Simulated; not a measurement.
# TaRu: the effect of functional

TaRu:

```xyz
2
Lattice="3.2289 0.0000 0.0000 0.0000 3.2289 0.0000 0.0000 0.0000 3.2289" Properties=species:S:1:pos:R:3 pbc="T T T"
Ta    1.6145    1.6145    1.6145
Ru    0.0000    0.0000    0.0000
```

The cell isn't the ideal one: volume scaled by 1.04.

Alike in all runs:

| Property | Result |
| --- | --- |
| Program | unnamed code |
| Task | single point |
| Potentials or basis | built-in PAW |
| k mesh | 8 × 8 × 8 |
| Occupations | fermi-dirac, width 0.05 eV |
| Spin | no spin polarisation |

| functional | cutoff | pressure (GPa) |
| --- | --- | --- |
| LDA | 420 eV (not typed: the program's choice for these potentials) | ? |
| PBEsol | 420 eV (not typed: the program's choice for these potentials) | -18.8 |
| r2SCAN | 500 eV (not typed: the program's choice for these potentials) | -15.9 |

Problem. What does the run with functional LDA give?

Solution. Pressure -23.5 GPa.

Caveats: the PAW data sets come from PBE, with cores solved anew for the run's functional, which leaves a small shift of forces and pressure.

Wall-clock times with 2 atoms in the input: LDA single point, 5.5 s; PBEsol single point, 6.5 s; r2SCAN single point, 11 s. They ran on 2 threads of Intel Xeon at 2.5 GHz (Skylake/Cascade Lake). The times give a sense of scale, and aren't a controlled comparison. The hosts were shared, and the program was a development build.
